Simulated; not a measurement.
Structure relaxation of CrSe2

Theory: DFT PBE, scalar-relativistic, plane waves, PAW. Cutoff 420 eV, Γ-centred k mesh, Gaussian smearing, collinear spin, first started from parallel moments.

A relaxed cell is given with its space group left out.

```xyz
3
Lattice="3.5109 0.0000 0.0000 -1.7554 3.0405 0.0000 0.0000 0.0000 5.8744" Properties=species:S:1:pos:R:3 pbc="T T T"
Cr    0.0000    0.0000    0.0000
Se    1.7554    1.0135    4.4257
Se    0.0000    2.0270    1.4487
```

The zero of energy is the elements' standard structures at the same level; no fitted shifts are applied.

Task: What space group does it have?

Result: P-3m1 (No. 164). Conventional cell: a = 3.511 Å, c = 5.874 Å. Cr has 6 Se at 2.49 Å; Se is coordinated by 3 Cr at 2.49 Å.

Task: What is its formation energy per atom?

Result: -0.45 eV/atom.

Task: Is it a metal?

Result: Yes, bands cross the Fermi level on the 18×18×8 mesh.

Task: What net moment does it keep?

Result: 0.74 μB per atom, with site moments up to 2.42 μB.

The final run used a 18×18×8 mesh on its 3-atom cell and 0.10 eV smearing. For metals, differences of a few meV/atom aren't resolved. No dispersion correction is applied, so the spacing between layers, chains or molecules is poorly fixed, and with it the volume and density.

Cost: 2 runs of about 4.7 core-minutes in all, on Arm Neoverse V2 (shared hosts).